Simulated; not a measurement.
## How much do the gradients of Ba3MgTa2O9 depend on the method?

Cell: a computed structure from the Materials Project (it need not be an observed phase), ions relaxed with PBE at fixed cell.

Space group P-3m1 (No. 164); a = 5.8434, c = 7.1787 Å, γ = 120.00°.

| site | Wyckoff | site symmetry | x | y | z |
| --- | --- | --- | --- | --- | --- |
| Ba1 | 2d | 3m. | 0.3333 | 0.6667 | 0.6647 |
| Ba2 | 1a | -3m. | 0.0000 | 0.0000 | 0.0000 |
| Mg | 1b | -3m. | 0.0000 | 0.0000 | 0.5000 |
| Ta | 2d | 3m. | 0.3333 | 0.6667 | 0.1770 |
| O7 | 6i | .m. | 0.8276 | 0.1724 | 0.6758 |
| O13 | 3e | .2/m. | 0.5000 | 0.0000 | 0.0000 |

One atom of each set is listed.

First run. Level of theory: DFT, PBE, plane waves and PAW, scalar-relativistic, 420 eV cutoff, Γ-centred 5×5×3 k-points, Fermi–Dirac smearing 0.02 eV.

```csv
site,V_zz (10²¹ V/m²),η
Ba1,0.48,0.00
Ba2,-0.50,0.00
Mg,-0.13,0.00
Ta,3.34,0.00
O7,0.59,0.19
O13,2.44,0.05
```

Second run. The same atoms and settings, except that the functional is r2SCAN and the cutoff is 500 eV.

Problem. What does the second run give?

Solution. 

| site | V_zz | η | change of V_zz |
| --- | --- | --- | --- |
| Ba1 | 0.57 | 0.00 | +0.09 |
| Ba2 | -0.59 | 0.00 | -0.09 |
| Mg | -0.13 | 0.00 | 0.00 |
| Ta | 3.25 | 0.00 | -0.09 |
| O7 | 0.77 | 0.09 | +0.18 |
| O13 | 2.69 | 0.05 | +0.25 |

The largest change of V_zz is on O13, from 2.44 to 2.69. In per cent, |V_zz| changes by -3 on Ta, +10 to +30 on O (all sites that start above 0.5).

Without spin–orbit coupling the gradients at and beside Ta can be off by some per cent, at some sites by more. With these PAW files V_zz is typically within 2 to 3 % of all-electron values, but misses above 10 % occur on Ta.
For the second run: At this cell the principal stresses reach 5 GPa in size with r2SCAN, which can matter for small gradients. The largest force is 0.3 eV/Å, so the atoms aren't at the calculated equilibrium and relaxing them would move these values.

Run times: of two timed runs behind this (inputs of 15 atoms), the shorter needed 36 s of wall time and the longer 45 s, on one thread of Arm Neoverse V2. Launch command: `dft run input.yaml --threads 1 --pin off --max-ram 2560MiB --backend cpu --events-out ev --progress --plain --runs-dir out`. The hosts were shared, so the times are rough. The program was a development build.
